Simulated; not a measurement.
# Symmetry broken, then relaxed in CdSO4

Computed with an electronic-structure code, DFT LDA, scalar-relativistic, plane waves, PAW. Settings: plane waves to 420 eV, k-mesh 4×6×6 (Γ-centred), Gaussian smearing 0.05 eV. No spin polarisation. Energies are free energies at this smearing, counted from the undisturbed cell; pressure is positive in compression.

The starting cell (relaxed at this level; it needn't be the usual structure):

```yaml
crystal:
  lattice:
    - [6.46421, 0.00000, 0.00000]
    - [0.00000, 4.62138, 0.00000]
    - [0.00000, 0.00000, 4.65737]
  atoms:
    - { symbol: Cd, position: [0.00000, 0.13902, 0.25059] }
    - { symbol: Cd, position: [0.50000, 0.86098, 0.75059] }
    - { symbol: S, position: [0.00000, 0.66148, 0.73121] }
    - { symbol: S, position: [0.50000, 0.33852, 0.23121] }
    - { symbol: O, position: [0.00000, 0.34841, 0.67337] }
    - { symbol: O, position: [0.50000, 0.65159, 0.17337] }
    - { symbol: O, position: [0.00000, 0.69733, 0.04625] }
    - { symbol: O, position: [0.50000, 0.30267, 0.54625] }
    - { symbol: O, position: [0.18202, 0.80401, 0.59709] }
    - { symbol: O, position: [0.81798, 0.80401, 0.59709] }
    - { symbol: O, position: [0.68202, 0.19599, 0.09709] }
    - { symbol: O, position: [0.31798, 0.19599, 0.09709] }
```

The atoms are displaced (Å, in the unstrained cell):

```tsv
atom	ux	uy	uz
Cd1	-0.052	-0.016	-0.038
Cd2	-0.052	-0.016	-0.038
S3	-0.052	-0.016	-0.038
S4	-0.052	-0.016	-0.038
O5	0.026	0.008	0.019
O6	0.026	0.008	0.019
O7	0.026	0.008	0.019
O8	0.026	0.008	0.019
O9	0.026	0.008	0.019
O10	0.026	0.008	0.019
O11	0.026	0.008	0.019
O12	0.026	0.008	0.019
```

Cell and atoms are then relaxed.

Task: Does the relaxation return to the undisturbed structure?

Result: Yes (up to a choice of domain or origin): same space group and volume, and an energy 0.0 meV/atom from it. The disturbance itself cost 60.4 meV/atom. The final space group reads Pmn2_1 (tolerance 0.05 Å) and the volume changes by -0.02 %.

Final structure:

```
CELL_PARAMETERS angstrom
6.46469 -0.00006 0.00003
-0.00004 4.61944 0.00000
0.00002 0.00000 4.65784
ATOMIC_POSITIONS crystal
Cd 0.00002 0.13958 0.25026
Cd 0.49998 0.86041 0.75026
S 0.99999 0.66144 0.73128
S 0.50001 0.33857 0.23127
O 0.99999 0.34818 0.67355
O 0.50001 0.65182 0.17356
O 0.00002 0.69740 0.04628
O 0.49998 0.30259 0.54627
O 0.18201 0.80390 0.59711
O 0.81796 0.80388 0.59715
O 0.68204 0.19611 0.09713
O 0.31799 0.19611 0.09709
```

The relaxation, step by step (energy from the first step; small jumps at an unchanged geometry come where the plane waves are selected anew for the new cell):

| step | ΔE (meV/atom) | largest force component (eV/Å) | pressure (GPa) |
| --- | --- | --- | --- |
| 1 | 0.0 | 6.087 | 1.68 |
| 2 | -32.2 | 3.896 | 0.73 |
| 3 | -54.6 | 0.969 | -0.35 |
| 4 | -60.5 | 0.027 | 0.31 |
| 5 | -60.4 | 0.020 | -0.17 |
| 6 | -60.4 | 0.005 | -0.01 |
| 7 | -60.4 | 0.005 | -0.01 |

Cost: 3 runs of about 9.1 core-minutes in all, on Arm Neoverse V2 (shared hosts).